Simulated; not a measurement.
# Sc2ZnS4: further runs on the relaxed cell, part 2 of 3

This session takes Sc2ZnS4 and sets out to relax it again with other functionals.

DFT PBE, scalar-relativistic, plane waves, PAW. The steps go on from the part before. Steps at another level of theory say so in their titles or inputs.

## (3) The cell under PBE+D3(BJ)

File input.yaml:

```yaml
crystal:
  lattice:
    - [0.0, 5.2701065781, 5.2701065781]
    - [5.2701065781, 0.0, 5.2701065781]
    - [5.2701065781, 5.2701065781, 0.0]
  atoms:
    - { symbol: Sc, position: [0.625, 0.125, 0.125] }
    - { symbol: Sc, position: [0.125, 0.625, 0.125] }
    - { symbol: Sc, position: [0.125, 0.125, 0.625] }
    - { symbol: Sc, position: [0.125, 0.125, 0.125] }
    - { symbol: Zn, position: [0.75, 0.75, 0.75] }
    - { symbol: Zn, position: [0.5, 0.5, 0.5] }
    - { symbol: S, position: [0.3599705882, 0.8800098039, 0.8800098039] }
    - { symbol: S, position: [0.8800098039, 0.3599705882, 0.8800098039] }
    - { symbol: S, position: [0.8800098039, 0.8800098039, 0.3599705882] }
    - { symbol: S, position: [0.8800098039, 0.8800098039, 0.8800098039] }
    - { symbol: S, position: [0.8900294118, 0.3699901961, 0.3699901961] }
    - { symbol: S, position: [0.3699901961, 0.8900294118, 0.3699901961] }
    - { symbol: S, position: [0.3699901961, 0.3699901961, 0.8900294118] }
    - { symbol: S, position: [0.3699901961, 0.3699901961, 0.3699901961] }
basis:
  ecutwfc: 420
kpoints:
  mp_grid: { grid: [6, 6, 6] }
hamiltonian:
  xc: pbe
  dispersion: d3bj
scf:
  occupations: { method: gaussian, width: 0.02 }
output:
  forces: true
  stress: true
  eigenvalues: true
relax:
  adjacent_minimum: "off"
  f_tol: 0.005
  max_steps: 50
  cell: { stress_tol: 0.05 }
```

The run is started by

```console
$ dft run input.yaml --threads 4 --pin off --max-ram 10240MiB --backend cpu --events-out ev --progress --plain --runs-dir out
```

What it wrote:

```text
Warning: RAYON_NUM_THREADS=4 ignored (pool sized by the plan → 4); use --threads N
Engine: dft, aarch64-unknown-linux-gnu
Pseudopotentials: kind: paw
Pseudopotential: Sc, paw, valence charge 11, recommended cutoff 420 eV (normal), Sc.paw
Pseudopotential: Zn, paw, valence charge 12, recommended cutoff 420 eV (normal), Zn.paw
Pseudopotential: S, paw, valence charge 6, recommended cutoff 420 eV (normal), S.paw
Functional definition: PBE
  parameter kappa = 0.804
  parameter beta = 0.06672455060314922
  exchange = pbe_x(kappa = kappa, mu = beta*pi^2/3)
  correlation = pbe_c(beta = beta)
Crystal: 14 atoms, lattice volume = 292.744 Å³
Basis set: ecut = 420 eV, 5769 PW (Γ), exchange–correlation on 100×100×100 points (8 copies of the dense FFT grid, shifted against one another)
Bands: 72, of which v1, the nominal top of the filled ones, is band 58 counted from 1 (57 counted from 0)
Symmetry: 48 space group operations
Space group: Fd-3m (ITA 227), of the structure as read, at distance tolerance 6.6e-5 Å
k-points: 16 of 216
Non-local potential: Sc, projectors of the file, l = 0: 3, l = 1: 2, l = 2: 3, l = 3: 1
Non-local potential: Zn, projectors of the file, l = 0: 2, l = 1: 2, l = 2: 3, l = 3: 1
Non-local potential: S, projectors of the file, l = 0: 2, l = 1: 2, l = 2: 2
PAW form: soft (Blöchl's): semilocal exchange-correlation on the pseudo side does not see the compensation charge
PAW one-centre angular grid: Sc, 590 points (default); XC on 64 Gauss nodes
PAW one-centre angular grid: Zn, 590 points (default); XC on 64 Gauss nodes
PAW one-centre angular grid: S, 110 points (default); XC on 64 Gauss nodes
Initial density: superposition of atomic densities (neutral atoms: chi_scale 0, normalization atom), corrected by the library's trained network
Initial wavefunctions: pseudopotential atomic-orbital guess
Functional: x = pbe(κ = 0.804, μ = 0.2195149727645171), c = pbe(β = 0.06672455060314922)
SCF iter   1: F=—  HF=-22424.991645 eV  |F-HF|=—  |Δ(HF+E_count)|=         —  Δρ=9.57e-4  dr2=3.86e-3  ethr=1.77e-3  ⟨swp⟩=6.2  Hψ=4583  notcnv=0  defer=9
preconditioner: auto → Resta (q_TF=auto, 2.338 Å⁻¹)  ε∞=7.3  [insulator: Δε(μ)=0.562 eV  Ē_g=7.912 eV  σ=0.020 eV  W_gap=1.00  n_scr=58 (ndim 8)  ℏωp=19.9 eV  f_vac=0.019  D(μ)=0.00/eV (n_scr^D=0)  ε∞_Penn≈7.3]
SCF iter   2: F=—  HF=-22424.989811 eV  |F-HF|=—  |Δ(HF+E_count)|=   1.83e-3  Δρ=3.92e-4  dr2=3.32e-4  ethr=3.33e-6  ⟨swp⟩=2.0  Hψ=1848  notcnv=0  defer=120
SCF iter   3: F=—  HF=-22424.990130 eV  |F-HF|=—  |Δ(HF+E_count)|=   3.18e-4  Δρ=2.18e-4  dr2=1.07e-4  ethr=2.87e-7  ⟨swp⟩=2.2  Hψ=1654  notcnv=0  defer=120
SCF iter   4: F=—  HF=-22424.990297 eV  |F-HF|=—  |Δ(HF+E_count)|=   1.67e-4  Δρ=1.19e-4  dr2=2.59e-5  ethr=9.19e-8  ⟨swp⟩=2.0  Hψ=1704  notcnv=0  defer=120
SCF iter   5: F=—  HF=-22424.990184 eV  |F-HF|=—  |Δ(HF+E_count)|=   1.12e-4  Δρ=2.90e-5  dr2=3.13e-6  ethr=2.23e-8  ⟨swp⟩=2.0  Hψ=1565  notcnv=0  defer=120
SCF iter   6: F=—  HF=-22424.990187 eV  |F-HF|=—  |Δ(HF+E_count)|=   2.66e-6  Δρ=6.32e-6  dr2=1.30e-7  ethr=2.70e-9  ⟨swp⟩=2.0  Hψ=1704  notcnv=0  defer=120
SCF iter   7: F=-22424.990187 eV  HF=-22424.990187 eV  |F-HF|=5.63e-9  |Δ(HF+E_count)|=   1.05e-7  Δρ=1.34e-6  dr2=5.96e-9  ethr=8.62e-11  ⟨swp⟩=10.4  Hψ=4524  notcnv=0
SCF 1 converged in 7 iterations: F = -22424.990187 eV  dr2 = 5.96e-9
relax step   1: F+E_penalty+E_count = -22424.99018709 eV  Δ(F+E_penalty+E_count) = +0.000e0 eV  max|allowed force component| = 4.130e-3 eV/Å  Δτ_max = 0.0000 Å  P = -2.759 GPa  Ω = 292.744 Å³  (7 SCF iters, dr2 threshold 1.00e-7 eV, accepted)
Crystal: 14 atoms, lattice volume = 281.815 Å³
Basis set: ecut = 420 eV, 5577 PW (Γ), exchange–correlation on 100×100×100 points (8 copies of the dense FFT grid, shifted against one another)
Initial density: handed on by an earlier stage of this run
Initial wavefunctions: those handed on with the density
iter 1 solved again at ethr=9.99e-5 eV; its pass at ethr=3.10e-3 eV (dr2=1.16e-1 eV) is discarded
SCF iter   1: F=—  HF=-22425.094029 eV  |F-HF|=—  |Δ(HF+E_count)|=         —  Δρ=3.20e-3  dr2=1.18e-1  ethr=9.99e-5  ⟨swp⟩=4.0  Hψ=4564  notcnv=0  defer=4
preconditioner: auto → Resta (q_TF=auto, 2.353 Å⁻¹)  ε∞=7.4  [insulator: Δε(μ)=0.477 eV  Ē_g=8.004 eV  σ=0.020 eV  W_gap=1.00  n_scr=58 (ndim 8)  ℏωp=20.3 eV  f_vac=0.015  D(μ)=0.00/eV (n_scr^D=0)  ε∞_Penn≈7.4]
SCF iter   2: F=—  HF=-22425.073057 eV  |F-HF|=—  |Δ(HF+E_count)|=   2.10e-2  Δρ=1.13e-3  dr2=1.27e-2  ethr=9.99e-5  ⟨swp⟩=3.6  Hψ=1896  notcnv=0  defer=15
SCF iter   3: F=—  HF=-22425.070367 eV  |F-HF|=—  |Δ(HF+E_count)|=   2.69e-3  Δρ=6.06e-4  dr2=2.41e-3  ethr=1.09e-5  ⟨swp⟩=2.0  Hψ=1862  notcnv=0  defer=15
SCF iter   4: F=—  HF=-22425.070211 eV  |F-HF|=—  |Δ(HF+E_count)|=   1.56e-4  Δρ=3.81e-4  dr2=4.63e-4  ethr=2.07e-6  ⟨swp⟩=2.2  Hψ=1769  notcnv=0  defer=15
SCF iter   5: F=—  HF=-22425.070041 eV  |F-HF|=—  |Δ(HF+E_count)|=   1.70e-4  Δρ=1.61e-4  dr2=1.02e-4  ethr=3.99e-7  ⟨swp⟩=2.0  Hψ=1557  notcnv=0  defer=15
SCF iter   6: F=—  HF=-22425.070133 eV  |F-HF|=—  |Δ(HF+E_count)|=   9.26e-5  Δρ=3.67e-5  dr2=4.64e-6  ethr=8.81e-8  ⟨swp⟩=2.0  Hψ=1803  notcnv=0  defer=15
SCF iter   7: F=-22425.070146 eV  HF=-22425.070145 eV  |F-HF|=5.14e-7  |Δ(HF+E_count)|=   1.21e-5  Δρ=1.13e-5  dr2=3.56e-7  ethr=1.21e-9  ⟨swp⟩=10.1  Hψ=5450  notcnv=0
SCF 2 converged in 7 iterations: F = -22425.070146 eV  dr2 = 3.56e-7
relax step   2: F+E_penalty+E_count = -22425.07014598 eV  Δ(F+E_penalty+E_count) = -7.996e-2 eV  max|allowed force component| = 1.452e-1 eV/Å  Δτ_max = 0.0055 Å  P = +0.413 GPa  Ω = 281.815 Å³  energy of the carried Pulay correction = +1.896e-3 eV  (7 SCF iters, dr2 threshold 1.40e-6 eV, accepted)
Crystal: 14 atoms, lattice volume = 281.868 Å³
iter 1 solved again at ethr=7.02e-6 eV; its pass at ethr=3.10e-3 eV (dr2=8.14e-3 eV) is discarded
SCF iter   1: F=—  HF=-22425.086859 eV  |F-HF|=—  |Δ(HF+E_count)|=         —  Δρ=1.26e-3  dr2=8.66e-3  ethr=7.02e-6  ⟨swp⟩=4.4  Hψ=4190  notcnv=0  defer=1
preconditioner: auto → Resta (q_TF=auto, 2.353 Å⁻¹)  ε∞=7.3  [insulator: Δε(μ)=0.513 eV  Ē_g=8.103 eV  σ=0.020 eV  W_gap=1.00  n_scr=58 (ndim 8)  ℏωp=20.3 eV  f_vac=0.016  D(μ)=0.00/eV (n_scr^D=0)  ε∞_Penn≈7.3]
SCF iter   2: F=—  HF=-22425.085448 eV  |F-HF|=—  |Δ(HF+E_count)|=   1.41e-3  Δρ=4.90e-4  dr2=8.62e-4  ethr=7.02e-6  ⟨swp⟩=2.4  Hψ=1693  notcnv=0  defer=5
SCF iter   3: F=—  HF=-22425.085209 eV  |F-HF|=—  |Δ(HF+E_count)|=   2.39e-4  Δρ=2.62e-4  dr2=1.59e-4  ethr=7.43e-7  ⟨swp⟩=2.0  Hψ=1555  notcnv=0  defer=5
SCF iter   4: F=—  HF=-22425.085199 eV  |F-HF|=—  |Δ(HF+E_count)|=   1.03e-5  Δρ=1.25e-4  dr2=3.01e-5  ethr=1.37e-7  ⟨swp⟩=2.0  Hψ=1599  notcnv=0  defer=5
SCF iter   5: F=—  HF=-22425.085187 eV  |F-HF|=—  |Δ(HF+E_count)|=   1.18e-5  Δρ=3.46e-5  dr2=3.51e-6  ethr=2.59e-8  ⟨swp⟩=2.0  Hψ=1681  notcnv=0  defer=5
SCF iter   6: F=-22425.085188 eV  HF=-22425.085188 eV  |F-HF|=7.84e-9  |Δ(HF+E_count)|=   1.09e-6  Δρ=7.08e-6  dr2=1.96e-7  ethr=1.14e-9  ⟨swp⟩=9.1  Hψ=5286  notcnv=0
SCF 3 converged in 6 iterations: F = -22425.085188 eV  dr2 = 1.96e-7
relax step   3: F+E_penalty+E_count = -22425.08518787 eV  Δ(F+E_penalty+E_count) = -1.504e-2 eV  max|allowed force component| = 3.372e-2 eV/Å  Δτ_max = 0.0195 Å  P = +0.036 GPa  Ω = 281.868 Å³  energy of the carried Pulay correction = +1.886e-3 eV  (6 SCF iters, dr2 threshold 1.32e-6 eV, accepted)
Crystal: 14 atoms, lattice volume = 282.252 Å³
iter 1 solved again at ethr=9.00e-8 eV; its pass at ethr=3.10e-3 eV (dr2=1.04e-4 eV) is discarded
SCF iter   1: F=—  HF=-22425.086193 eV  |F-HF|=—  |Δ(HF+E_count)|=         —  Δρ=2.45e-4  dr2=1.21e-4  ethr=9.00e-8  ⟨swp⟩=3.4  Hψ=5124  notcnv=0
preconditioner: auto → Resta (q_TF=auto, 2.352 Å⁻¹)  ε∞=7.3  [insulator: Δε(μ)=0.499 eV  Ē_g=8.081 eV  σ=0.020 eV  W_gap=1.00  n_scr=58 (ndim 8)  ℏωp=20.3 eV  f_vac=0.017  D(μ)=0.00/eV (n_scr^D=0)  ε∞_Penn≈7.3]
SCF iter   2: F=—  HF=-22425.086186 eV  |F-HF|=—  |Δ(HF+E_count)|=   6.21e-6  Δρ=9.59e-5  dr2=1.81e-5  ethr=9.00e-8  ⟨swp⟩=2.0  Hψ=1605  notcnv=0
SCF iter   3: F=—  HF=-22425.086068 eV  |F-HF|=—  |Δ(HF+E_count)|=   1.18e-4  Δρ=6.87e-5  dr2=7.75e-6  ethr=1.56e-8  ⟨swp⟩=2.1  Hψ=1618  notcnv=0
SCF iter   4: F=—  HF=-22425.086067 eV  |F-HF|=—  |Δ(HF+E_count)|=   1.26e-6  Δρ=1.62e-5  dr2=7.28e-7  ethr=6.68e-9  ⟨swp⟩=2.0  Hψ=1565  notcnv=0
SCF iter   5: F=—  HF=-22425.086067 eV  |F-HF|=—  |Δ(HF+E_count)|=   2.35e-7  Δρ=6.85e-6  dr2=1.80e-7  ethr=6.27e-10  ⟨swp⟩=2.1  Hψ=1464  notcnv=0
SCF iter   6: F=-22425.086067 eV  HF=-22425.086067 eV  |F-HF|=1.30e-8  |Δ(HF+E_count)|=   1.43e-7  Δρ=1.47e-6  dr2=9.59e-9  ethr=6.13e-11  ⟨swp⟩=8.1  Hψ=4680  notcnv=0
the search or the solves at the SCF's close seem to have found levels that the self-consistency loop had missed (the run counts 2). By its estimate they hold under 1e-12 electrons; where the run keeps them, the occupations were computed again with them
SCF 4 converged in 6 iterations: F = -22425.086067 eV  dr2 = 9.59e-9
relax step   4: F+E_penalty+E_count = -22425.08606713 eV  Δ(F+E_penalty+E_count) = -8.793e-4 eV  max|allowed force component| = 4.999e-4 eV/Å  Δτ_max = 0.0040 Å  P = -0.011 GPa  Ω = 282.252 Å³  energy of the carried Pulay correction = +1.819e-3 eV  (6 SCF iters, dr2 threshold 7.11e-8 eV, accepted)
Initial wavefunctions: pseudopotential atomic-orbital guess (no wavefunctions were taken with the density)
iter 1 solved again at ethr=3.25e-8 eV; its pass at ethr=3.10e-3 eV (dr2=3.77e-5 eV) is discarded
SCF iter   1: F=—  HF=-22425.084349 eV  |F-HF|=—  |Δ(HF+E_count)|=         —  Δρ=4.49e-5  dr2=1.09e-6  ethr=3.25e-8  ⟨swp⟩=3.6  Hψ=7713  notcnv=0
preconditioner: auto → Resta (q_TF=auto, 2.352 Å⁻¹)  ε∞=7.3  [insulator: Δε(μ)=0.501 eV  Ē_g=8.082 eV  σ=0.020 eV  W_gap=1.00  n_scr=58 (ndim 8)  ℏωp=20.3 eV  f_vac=0.017  D(μ)=0.00/eV (n_scr^D=0)  ε∞_Penn≈7.3]
SCF iter   2: F=—  HF=-22425.084244 eV  |F-HF|=—  |Δ(HF+E_count)|=   1.06e-4  Δρ=4.81e-5  dr2=3.00e-6  ethr=9.42e-10  ⟨swp⟩=2.2  Hψ=1906  notcnv=0
SCF iter   3: F=—  HF=-22425.084244 eV  |F-HF|=—  |Δ(HF+E_count)|=   5.60e-8  Δρ=1.11e-5  dr2=9.54e-8  ethr=9.42e-10  ⟨swp⟩=2.0  Hψ=1673  notcnv=0
SCF iter   4: F=—  HF=-22425.084243 eV  |F-HF|=—  |Δ(HF+E_count)|=   1.49e-7  Δρ=1.72e-6  dr2=5.00e-9  ethr=8.23e-11  ⟨swp⟩=2.1  Hψ=1771  notcnv=0
SCF iter   5: F=—  HF=-22425.084243 eV  |F-HF|=—  |Δ(HF+E_count)|=   1.51e-8  Δρ=9.25e-7  dr2=2.66e-9  ethr=4.31e-12  ⟨swp⟩=2.0  Hψ=1823  notcnv=0
SCF iter   6: F=—  HF=-22425.084243 eV  |F-HF|=—  |Δ(HF+E_count)|=   1.28e-9  Δρ=3.01e-7  dr2=2.01e-10  ethr=2.29e-12  ⟨swp⟩=2.0  Hψ=1655  notcnv=0
SCF iter   7: F=-22425.084243 eV  HF=-22425.084243 eV  |F-HF|=4.73e-11  |Δ(HF+E_count)|=  3.46e-10  Δρ=7.75e-8  dr2=2.98e-11  ethr=1.00e-12  ⟨swp⟩=4.6  Hψ=3779  notcnv=0
SCF 5 converged in 7 iterations: F = -22425.084243 eV  dr2 = 2.98e-11
relax step   5: F+E_penalty+E_count = -22425.08424346 eV  Δ(F+E_penalty+E_count) = +1.824e-3 eV  max|allowed force component| = 4.280e-4 eV/Å  Δτ_max = 0.0000 Å  P = -0.011 GPa  Ω = 282.252 Å³  stress off target by 1.10e-2 GPa  SCF on the basis re-selected at this cell (its energy is not comparable with the rows above)  (7 SCF iters)
basis re-selected at this cell: Δ(F+E_penalty+E_count) = +1.824e-3 eV, ΔP = +0.000 GPa vs the last step (what re-selecting the basis moved, of the pressure what is left beyond the Pulay correction that the steps carried, after the strain that the cell walked since its last selection, with what the two solves' SCF thresholds leave and, on support functions, any second-order correction that the steps lacked; it is no measure of the basis error at this ecutwfc). This SCF's stress stands 1.10e-2 GPa from its target on what of the cell is left free (relax.cell.stress_tol is 5.00e-2 GPa) and its largest allowed force component is 4.28e-4 eV/Å (relax.f_tol is 5.00e-3 eV/Å): within both
SCF converged after 7 iterations
Free energy (F): -22425.084243 eV
Harris-Foulkes:  -22425.084243 eV  (|F-HF|=4.73e-11)
Internal energy: -22425.084243 eV  (E = F + TS)
E sigma→0 (E₀):  -22425.084243 eV
Fermi energy:    7.117165 eV
--- Per-component energies (eV) ---
  E_band       = -684.386679
  E_kinetic    = 2175.278056
  E_local      = -8549.737014  (includes V_loc(G=0)·N_el)
  E_nonlocal   = 1776.042559
  E_hartree    = 3270.769841
  E_xc         = -1478.819545
  E_vxc        = -1333.549535  (∫ρ·V_xc dr)
  E_paw        = -12278.130217  (= ΣΔE_a)
  E_vpaw       = -1293.960004  (= ΣTr[D̂ρ^β])
  E_aug_tail   = -0.000650  (compensation charges beyond the density's cutoff)
  E_ewald      = -7335.619788
  E_disp       = -4.867485  (pairwise vdW)
  E_smearing   = -0.000000  (= −TS)
  E_closure    = 0.000000  (closes the sum)
  Σ components = -22425.084243   (vs F -22425.084243, Δ=0.00e0)
--- Forces (eV/Å), atoms counted from 1 ---
  atom   1  Sc     0.00000000     0.00000000     0.00000000
  atom   2  Sc     0.00000000    -0.00000000    -0.00000000
  atom   3  Sc     0.00000000    -0.00000000     0.00000000
  atom   4  Sc     0.00000000     0.00000000    -0.00000000
  atom   5  Zn    -0.00000000    -0.00000000    -0.00000000
  atom   6  Zn     0.00000000     0.00000000     0.00000000
  atom   7  S     -0.00042805     0.00042805     0.00042805
  atom   8  S      0.00042805    -0.00042805     0.00042805
  atom   9  S      0.00042805     0.00042805    -0.00042805
  atom  10  S     -0.00042805    -0.00042805    -0.00042805
  atom  11  S      0.00042805    -0.00042805    -0.00042805
  atom  12  S     -0.00042805     0.00042805    -0.00042805
  atom  13  S     -0.00042805    -0.00042805     0.00042805
  atom  14  S      0.00042805     0.00042805     0.00042805
  max |Σ_I F_I| component: 1.41e-17 eV/Å
--- Stress (GPa, compression-positive) ---
       -0.010987      -0.000000      -0.000000
        0.000000      -0.010987      -0.000000
       -0.000000      -0.000000      -0.010987
  P = ⅓ Tr σ = -0.0110 GPa (-0.110 kbar)
--- Band table (eV; the first three rows and the last of 16) ---
  k-point 0: bands = ["-42.1208", "-42.1109", "-42.1109", "-42.1109", "-20.8955", "-20.7982", "-20.7982", "-20.7982", "-20.7330", "-20.7330", "-20.7177", "-20.7177", "-20.7177", "-20.6933", "-20.6933", "-20.6933", "-5.9627", "-4.8511", "-4.7288", "-4.7288", "-4.7288", "-4.6795", "-4.6795", "-4.6795", "0.5671", "0.5671", "0.5671", "0.6315", "0.6315", "0.6329", "0.6329", "0.6329", "0.6954", "0.6954", "1.1041", "1.7995", "2.5330", "2.5330", "2.5330", "3.7533", "3.7533", "4.9240", "4.9240", "4.9240", "4.9459", "4.9459", "5.1477", "5.1477", "5.1477", "5.2104", "5.2104", "5.2104", "5.7139", "5.7139", "5.7139", "6.8662", "6.8662", "6.8662", "7.3672", "8.3423", "8.3423", "9.2628", "9.2628", "9.2628", "9.9294", "10.3956", "10.3956", "10.3956", "10.4922", "10.4922", "10.4922", "11.4347"]
  k-point 1: bands = ["-42.1204", "-42.1114", "-42.1109", "-42.1109", "-20.8896", "-20.7991", "-20.7959", "-20.7959", "-20.7322", "-20.7322", "-20.7230", "-20.7181", "-20.7181", "-20.6960", "-20.6960", "-20.6933", "-5.8963", "-4.8864", "-4.8028", "-4.7400", "-4.7400", "-4.6769", "-4.6700", "-4.6700", "0.5573", "0.5643", "0.5689", "0.5689", "0.6241", "0.6241", "0.6355", "0.6355", "0.6936", "0.6936", "1.2987", "1.8680", "2.6511", "2.6511", "2.7484", "3.7541", "3.7541", "4.5652", "4.7447", "4.7447", "4.9401", "4.9401", "5.0021", "5.1272", "5.1798", "5.1798", "5.2165", "5.2165", "5.6432", "5.6432", "5.8221", "6.3772", "6.7739", "6.7739", "7.6968", "8.5226", "8.5226", "9.3349", "9.3349", "9.3576", "9.8035", "10.2894", "10.2894", "10.3923", "10.4692", "10.4692", "10.7748", "11.3506"]
  k-point 2: bands = ["-42.1192", "-42.1126", "-42.1109", "-42.1109", "-20.8760", "-20.8016", "-20.7910", "-20.7910", "-20.7346", "-20.7296", "-20.7296", "-20.7196", "-20.7196", "-20.7021", "-20.7021", "-20.6932", "-5.7091", "-5.0948", "-4.8756", "-4.7562", "-4.7562", "-4.6607", "-4.6571", "-4.6571", "0.4842", "0.5442", "0.5747", "0.5747", "0.6052", "0.6052", "0.6445", "0.6445", "0.6886", "0.6886", "1.6899", "2.0159", "2.9743", "2.9743", "3.3337", "3.7038", "3.7038", "3.9203", "4.4391", "4.4391", "4.6946", "4.9021", "4.9021", "4.9551", "4.9551", "5.0118", "5.3107", "5.3107", "5.4187", "5.7286", "5.7286", "5.9894", "6.5646", "6.5646", "8.2866", "8.8535", "8.8535", "9.3414", "9.4941", "9.4941", "9.6000", "10.0291", "10.0291", "10.3843", "10.4509", "10.4509", "11.1392", "11.2945"]
  k-point 15: bands = ["-42.1159", "-42.1159", "-42.1109", "-42.1109", "-20.8377", "-20.8377", "-20.7786", "-20.7786", "-20.7381", "-20.7381", "-20.7259", "-20.7259", "-20.7123", "-20.7123", "-20.7029", "-20.7029", "-5.2519", "-5.2519", "-5.0573", "-5.0573", "-4.7065", "-4.7065", "-4.6181", "-4.6181", "0.4705", "0.4705", "0.5762", "0.5762", "0.5975", "0.5975", "0.6685", "0.6685", "0.6709", "0.6709", "2.3079", "2.3079", "3.1956", "3.1956", "3.7832", "3.7832", "4.0550", "4.0550", "4.1903", "4.1903", "4.3282", "4.3282", "4.7669", "4.7669", "4.9221", "4.9221", "5.1099", "5.1099", "5.4097", "5.4097", "5.7205", "5.7205", "5.9424", "5.9424", "8.8856", "8.8856", "9.4392", "9.4392", "9.8210", "9.8210", "10.0123", "10.0123", "10.2900", "10.2900", "10.3671", "10.3671", "10.6765", "10.6765"]
--- Relaxed structure (4 steps of the walk, 4 accepted, 1 SCFs on fresh bases) ---
  F+E_penalty+E_count = -22425.08424346 eV   max|allowed force component| = 4.280e-4 eV/Å   (the final SCF, on the basis selected at the relaxed cell)
  cell:  # Å, volume = 282.2518 Å³
    - [8.152595252632945e-34, 5.206376387546356, 5.206376387546356]
    - [5.206376387546356, 1.0190744065791177e-34, 5.206376387546356]
    - [5.206376387546356, 5.206376387546356, -3.0572232197373547e-34]
  atoms:
    - { symbol: Sc, position: [0.6249999999999999, 0.125, 0.125] }
    - { symbol: Sc, position: [0.125, 0.6249999999999999, 0.125] }
    - { symbol: Sc, position: [0.125, 0.125, 0.6249999999999999] }
    - { symbol: Sc, position: [0.125, 0.125, 0.125] }
    - { symbol: Zn, position: [0.7499999999999999, 0.7499999999999999, 0.7499999999999999] }
    - { symbol: Zn, position: [0.5, 0.5, 0.5] }
    - { symbol: S, position: [0.36161059210932756, 0.8794631359635572, 0.8794631359635572] }
    - { symbol: S, position: [0.8794631359635572, 0.36161059210932756, 0.8794631359635572] }
    - { symbol: S, position: [0.8794631359635572, 0.8794631359635572, 0.36161059210932756] }
    - { symbol: S, position: [0.8794631359635572, 0.8794631359635572, 0.8794631359635572] }
    - { symbol: S, position: [0.8883894078906724, 0.37053686403644254, 0.3705368640364425] }
    - { symbol: S, position: [0.37053686403644254, 0.8883894078906724, 0.3705368640364425] }
    - { symbol: S, position: [0.37053686403644254, 0.37053686403644254, 0.8883894078906724] }
    - { symbol: S, position: [0.37053686403644254, 0.37053686403644254, 0.37053686403644254] }
```

Wall time 43 s (4 threads of Arm Neoverse V1, shared host); peak memory 1 GiB.

Relaxation path:

```
step  E - E(step 1) (eV/cell)  largest force component (eV/Å)  pressure (GPa)  volume (Å³)
   1                   0.0000                          0.0041           -2.76       292.74
   2                  -0.0800                          0.1452            0.41       281.82
   3                  -0.0950                          0.0337            0.04       281.87
   4                  -0.0959                          0.0005           -0.01       282.25
   5                  -0.0941                          0.0004           -0.01       282.25
```

Step 1 is the start. Step 5 repeats the geometry before it on a plane-wave basis chosen anew for that cell, so its energy need not be comparable with the rows above.

|  | before | after | change |
| --- | --- | --- | --- |
| a (Å) | 7.453 | 7.363 | -1.2 % |
| b (Å) | 7.453 | 7.363 | -1.2 % |
| c (Å) | 7.453 | 7.363 | -1.2 % |
| volume (Å³/atom) | 20.91 | 20.16 | -3.6 % |
| shortest distance (Å) | 2.373 | 2.335 | -1.6 % |
| space group (0.01 Å) | Fd-3m | Fd-3m | same |

The run keeps the 48 symmetry operations of the start, so it could not have lowered the symmetry.

(Part 2 of 3 ends here.)
